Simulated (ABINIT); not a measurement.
# TiPt (P1) in ABINIT: convergence with pawecutdg

Aim: find how far pawecutdg must go before the results for TiPt settle, at BLYP. This setting moves, with any that are tied to it; all else stays.

Program: ABINIT 10.8.3 (patched build). These are calculated values, not measurements. Logs are shortened: lines on timing, memory, paths and dates and some standing lists are left out, and cuts for length are marked. The log counts tension as positive stress, the text compression.

## (1) The cell of the first run

The typed cell holds 2 atoms: a = 3.192 Å, b = 3.192 Å, c = 3.192 Å, α = 90.00°, β = 90.00°, γ = 90.00°.

The cell isn't the ideal one: atoms moved at random, drawn with an rms of 0.05 Å.

## (2) With pawecutdg 16.5

File run.abi:

```
# Pseudopotentials
pp_dirpath "./"
pseudos "Pt.GGA_PBE-JTH.xml, Ti.GGA_PBE-JTH.xml"

# Structure
acell 3*1.0 Angstrom
rprim
     3.1920000000     0.0000000000     0.0000000000
     0.0000000000     3.1920000000     0.0000000000
     0.0000000000     0.0000000000     3.1920000000
ntypat 2
znucl 78 22
natom 2
typat 1 2
xred
    -0.0033480000     0.0131920000    -0.0032330000
     0.4875420000     0.5108900000     0.4862820000
chkprim 0
chksymtnons 0
tolsym 1.0e-6

# Plane-wave basis
ecut 16.0
pawecutdg 16.5
pawxcdev 0

# k points
kptopt 1
ngkpt 8 8 8
nshiftk 1
shiftk 0.0 0.0 0.0

# Exchange and correlation
ixc -106131

# Bands and occupations
nband 15
occopt 3
tsmear 0.05 eV

# SCF cycle
nstep 100
tolvrs 1.0e-9

# Output
iomode 3
prtwf 0
prtden 0
prteig 0
prtebands 0
enunit 2
```

Potentials or basis: JTH PAW PBE v2.0.

Launch:

```
$ abinit run.abi > log 2>&1
```

run.abo:

```text
.Version 10.8.3 of ABINIT
 Symmetries : space group P1 (#  1); Bravais aP (primitive triclinic)
================================================================================
 Values of the parameters that define the memory need of the present run
     intxc =       0    ionmov =       0      iscf =      17    lmnmax =      18
     lnmax =       6     mgfft =      24  mpssoang =       3    mqgrid =    3001
     natom =       2  nloc_mem =       2    nspden =       1   nspinor =       1
    nsppol =       1      nsym =       1    n1xccc =       1    ntypat =       2
    occopt =       3   xclevel =       2
       mpw =         683          nfft =       13824          nkpt =         260
 PAW method is used; the additional fine FFT grid is defined by:
   mgfftf=        24    nfftf =     13824
================================================================================
================================================================================

--------------------------------------------------------------------------------
------------- Echo of variables that govern the present computation ------------
--------------------------------------------------------------------------------
 -outvars: echo values of preprocessed input variables --------
            acell      1.8897261259E+00  1.8897261259E+00  1.8897261259E+00 Bohr
              amu      1.95080000E+02  4.78800000E+01
          chkprim           0
      chksymtnons           0
             ecut      1.60000000E+01 Hartree
           enunit           2
                       outvar_i_n : Printing only first  50 k-points.
              ixc     -106131
                       outvar_i_n : Printing only first  50 k-points.
         kptrlatt        8    0    0      0    8    0      0    0    8
          kptrlen      4.82560464E+01
            natom           2
            nband          15
            ngfft          24      24      24
          ngfftdg          24      24      24
             nkpt         260
            nstep         100
             nsym           1
           ntypat           2
                       prtocc : prtvol=0, do not print more k-points.
           occopt           3
        pawecutdg      1.65000000E+01 Hartree
         pawxcdev           0
           prtden           0
        prtebands           0
           prteig           0
            prtwf           0
            rprim      3.1920000000E+00  0.0000000000E+00  0.0000000000E+00
                       0.0000000000E+00  3.1920000000E+00  0.0000000000E+00
                       0.0000000000E+00  0.0000000000E+00  3.1920000000E+00
          spgroup           1
           tolsym      1.00000000E-06
           tolvrs      1.00000000E-09
           tsmear      1.83746611E-03 Hartree
            typat      1  2
           useylm           1
                       outvars : Printing only first  50 k-points.
           xangst     -1.0686816000E-02  4.2108864000E-02 -1.0319736000E-02
                       1.5562340640E+00  1.6307608800E+00  1.5522121440E+00
            xcart     -2.0195155398E-02  7.9574220433E-02 -1.9501474732E-02
                       2.9408561688E+00  3.0816914400E+00  2.9332558415E+00
             xred     -3.3480000000E-03  1.3192000000E-02 -3.2330000000E-03
[... 150 lines left out ...]

 cartesian forces (hartree/bohr) at end:
    1     -0.00102556462273    -0.00040357713457    -0.00120482063662
    2      0.00102556462273     0.00040357713457     0.00120482063662
 frms,max,avg= 9.4273539E-04 1.2048206E-03  -1.712E-04  1.635E-04 -1.590E-04 h/b

 cartesian forces (eV/Angstrom) at end:
    1     -0.05273665326690    -0.02075277065959    -0.06195436811522
    2      0.05273665326690     0.02075277065959     0.06195436811522
 frms,max,avg= 4.8477403E-02 6.1954368E-02  -8.804E-03  8.406E-03 -8.176E-03 e/A
 length scales=  1.889726125908  1.889726125908  1.889726125908 bohr
              =  1.000000000000  1.000000000000  1.000000000000 angstroms
 Fermi (or HOMO) energy (hartree) =   0.34032   Average Vxc (hartree)=  -0.40463
 Eigenvalues (hartree) for nkpt= 260  k points:
 kpt#   1, nband= 15, wtk=  0.00195, kpt=  0.0000  0.0000  0.0000 (reduced coord)
  -1.77503   -0.90204   -0.90204   -0.90202    0.02976    0.13877    0.13891    0.23054
   0.23084    0.23084    0.36278    0.36307    0.41738    0.41740    0.41771
      occupation numbers for kpt#   1
   2.00000    2.00000    2.00000    2.00000    2.00000    2.00000    2.00000    2.00000
   2.00000    2.00000    0.00001    0.00001    0.00000    0.00000    0.00000
 prteigrs : prtvol=0 or 1, do not print more k-points.

 Fermi (or HOMO) energy (eV) =   9.26070   Average Vxc (eV)= -11.01050
 Eigenvalues (   eV  ) for nkpt= 260  k points:
 kpt#   1, nband= 15, wtk=  0.00195, kpt=  0.0000  0.0000  0.0000 (reduced coord)
 -48.30089  -24.54588  -24.54564  -24.54523    0.80986    3.77618    3.77998    6.27332
   6.28145    6.28158    9.87175    9.87951   11.35756   11.35792   11.36650
 prteigrs : prtvol=0 or 1, do not print more k-points.

--- !EnergyTerms
iteration_state     : {dtset: 1, }
comment             : Components of total free energy in Hartree
kinetic             :  1.53163841640455E+01
hartree             :  1.36198000344891E+01
xc                  : -5.95522770966473E+00
Ewald energy        : -7.33309608326779E+01
psp_core            :  5.75254688873857E+00
local_psp           : -4.37589742836397E+01
PAW spherical_terms :  2.74760125684321E+00
internal            : -8.56088304818659E+01
'-kT*entropy'       : -9.82834021098786E-04
total_energy        : -8.56098133158870E+01
total_energy_eV     : -2.32956169658493E+03
...

--- !EnergyTermsDC
iteration_state     : {dtset: 1, }
comment             : '"Double-counting" decomposition of free energy'
band_energy         : -6.01591547462539E+00
Ewald energy        : -7.33309608326779E+01
psp_core            :  5.75254688873857E+00
xc_dc               : -1.28351083440800E+01
PAW spherical_terms :  8.20648724055260E-01
internal            : -8.56087890385894E+01
'-kT*entropy'       : -9.82834021098786E-04
total_energy_dc     : -8.56097718726105E+01
total_energy_dc_eV  : -2.32956056885592E+03
...

--- !EnergyTermsWithPAWCore
iteration_state     : {dtset: 1, }
comment             : 'Components of total free energy, including PAW core contributions'
Total energy        : -1.92687772904104E+04
Total energy DC     : -1.92687772489671E+04
Total energy (eV)   : -5.24330141337145E+05
Total energy DC (eV): -5.24330140209416E+05
...

 Cartesian components of stress tensor (hartree/bohr^3)
  sigma(1 1)= -2.13594256E-04  sigma(3 2)= -6.60222549E-07
  sigma(2 2)= -2.13001136E-04  sigma(3 1)= -1.67035440E-06
  sigma(3 3)= -2.13716840E-04  sigma(2 1)= -6.07764699E-07

-Cartesian components of stress tensor (GPa)         [Pressure=  6.2795E+00 GPa]
- sigma(1 1)= -6.28415998E+00  sigma(3 2)= -1.94244180E-02
- sigma(2 2)= -6.26670978E+00  sigma(3 1)= -4.91435233E-02
- sigma(3 3)= -6.28776651E+00  sigma(2 1)= -1.78810548E-02

== END DATASET(S) ==============================================================
================================================================================

 -outvars: echo values of variables after computation  --------
            acell      1.8897261259E+00  1.8897261259E+00  1.8897261259E+00 Bohr
           etotal     -8.5609771873E+01
            fcart     -1.0255646227E-03 -4.0357713457E-04 -1.2048206366E-03
                       1.0255646227E-03  4.0357713457E-04  1.2048206366E-03
            rprim      3.1920000000E+00  0.0000000000E+00  0.0000000000E+00
                       0.0000000000E+00  3.1920000000E+00  0.0000000000E+00
                       0.0000000000E+00  0.0000000000E+00  3.1920000000E+00
           strten     -2.1359425644E-04 -2.1300113596E-04 -2.1371683963E-04
                      -6.6022254939E-07 -1.6703544049E-06 -6.0776469854E-07
           xangst     -1.0686816000E-02  4.2108864000E-02 -1.0319736000E-02
                       1.5562340640E+00  1.6307608800E+00  1.5522121440E+00
             xred     -3.3480000000E-03  1.3192000000E-02 -3.2330000000E-03
                       4.8754200000E-01  5.1089000000E-01  4.8628200000E-01
 Calculation completed.
```

It took 2.7 min on 1 thread of Arm Neoverse V1, shared host; peak memory 0.17 GiB.

Results:

* Free energy: -2329.5606 eV
* Pressure: 6.3 GPa
* Largest force: 0.084 eV/Å
* Band gap on the k mesh: none (metal or under the smearing width)
* Valence electrons inside the program's atomic spheres: Pt 8.69; Ti 10.13

## (3) With pawecutdg 19.2

Changes to run.abi since step 2:

```diff
@@ -23,3 +23,3 @@
 ecut 16.0
-pawecutdg 16.5
+pawecutdg 19.2
 pawxcdev 0
```

Potentials or basis: JTH PAW PBE v2.0.

Launch:

```
$ abinit run.abi > log 2>&1
```

Wall time 2.6 min (1 thread of Arm Neoverse V1, shared host); peak memory 0.17 GiB.

The run converged. Its results:

- Free energy: -2329.5596 eV
- Pressure: 5.8 GPa
- Largest force: 0.086 eV/Å
- Band gap on the k mesh: none (metal or under the smearing width)
- Valence electrons inside the program's atomic spheres: Pt 8.69; Ti 10.13

## (4) With pawecutdg 24

Changes to run.abi since step 3:

```diff
@@ -23,3 +23,3 @@
 ecut 16.0
-pawecutdg 19.2
+pawecutdg 24.0
 pawxcdev 0
```

Launch:

```
$ abinit run.abi > log 2>&1
```

Run time: 2.7 min. Hardware: 1 thread of Arm Neoverse V1, shared host; peak memory 0.17 GiB.

The run converged. Its results:

```yaml
Free_energy: -2329.5702 eV
Pressure: 6.0 GPa
Largest_force: 0.090 eV/Å
Band_gap_on_the_k_mesh: none (metal or under the smearing width)
Valence_electrons_inside_the_program's_atomic_spheres: Pt 8.70; Ti 10.13
```

## (5) With pawecutdg 28.8

Changes to run.abi since step 4:

```diff
@@ -23,3 +23,3 @@
 ecut 16.0
-pawecutdg 24.0
+pawecutdg 28.8
 pawxcdev 0
```

Launch:

```
$ abinit run.abi > log 2>&1
```

Wall time 2.7 min (1 thread of Arm Neoverse V1, shared host); peak memory 0.17 GiB.

It converged, with:

- Free energy: -2329.5634 eV
- Pressure: 6.1 GPa
- Largest force: 0.087 eV/Å
- Band gap on the k mesh: none (metal or under the smearing width)
- Valence electrons inside the program's atomic spheres: Pt 8.70; Ti 10.13

## (6) With pawecutdg 35.2

Changes to run.abi since step 5:

```diff
@@ -23,3 +23,3 @@
 ecut 16.0
-pawecutdg 28.8
+pawecutdg 35.2
 pawxcdev 0
```

Potentials or basis: JTH PAW PBE v2.0.

Launch:

```
$ abinit run.abi > log 2>&1
```

Wall time 2.7 min (1 thread of Arm Neoverse V1, shared host); peak memory 0.18 GiB.

Results (log left out):

- Free energy: -2329.5636 eV
- Pressure: 5.9 GPa
- Largest force: 0.089 eV/Å
- Band gap on the k mesh: none (metal or under the smearing width)
- Valence electrons inside the program's atomic spheres: Pt 8.70; Ti 10.13

## (7) With pawecutdg 43.2

Changes to run.abi since step 6:

```diff
@@ -23,3 +23,3 @@
 ecut 16.0
-pawecutdg 35.2
+pawecutdg 43.2
 pawxcdev 0
```

Launch:

```
$ abinit run.abi > log 2>&1
```

It took 2.7 min on 1 thread of Arm Neoverse V1, shared host; peak memory 0.18 GiB.

The run converged. Its results:

```yaml
Free_energy: -2329.5641 eV
Pressure: 6.0 GPa
Largest_force: 0.089 eV/Å
Band_gap_on_the_k_mesh: none (metal or under the smearing width)
Valence_electrons_inside_the_program's_atomic_spheres: Pt 8.70; Ti 10.13
```

## (8) With pawecutdg 52.8

Changes to run.abi since step 7:

```diff
@@ -23,3 +23,3 @@
 ecut 16.0
-pawecutdg 43.2
+pawecutdg 52.8
 pawxcdev 0
```

Launch:

```
$ abinit run.abi > log 2>&1
```

It took 2.8 min on 1 thread of Arm Neoverse V1, shared host; peak memory 0.19 GiB.

It converged, with:

* Free energy: -2329.5632 eV
* Pressure: 5.9 GPa
* Largest force: 0.090 eV/Å
* Band gap on the k mesh: none (metal or under the smearing width)
* Valence electrons inside the program's atomic spheres: Pt 8.70; Ti 10.13

## (9) The series at a glance

```
pawecutdg  energy less the tightest run, at zero smearing (meV/atom)  pressure (GPa)  largest force (eV/Å)  SCF cycles  CPU time (s)  peak memory (GiB)
     16.5                                                       1.32            6.28                 0.084          23           160               0.17
     19.2                                                       1.79            5.81                 0.086          23           160               0.17
       24                                                      -3.52            6.04                 0.090          24           160               0.17
     28.8                                                      -0.09            6.09                 0.087          24           160               0.17
     35.2                                                      -0.18            5.90                 0.089          24           160               0.18
     43.2                                                      -0.45            6.03                 0.089          24           160               0.18
     52.8                                                       0.00            5.94                 0.090          25           170               0.19
```

Against the tightest run, the energy stays within 1 meV/atom from 28.8 on; the pressure stays within 0.1 GPa from 35.2 on; the largest force stays within 0.005 eV/Å from 19.2 on. The tightest run that finished is the yardstick and may itself not be fully converged.

Caveats: the PAW data sets were made with another functional, which shifts forces and pressure a little.
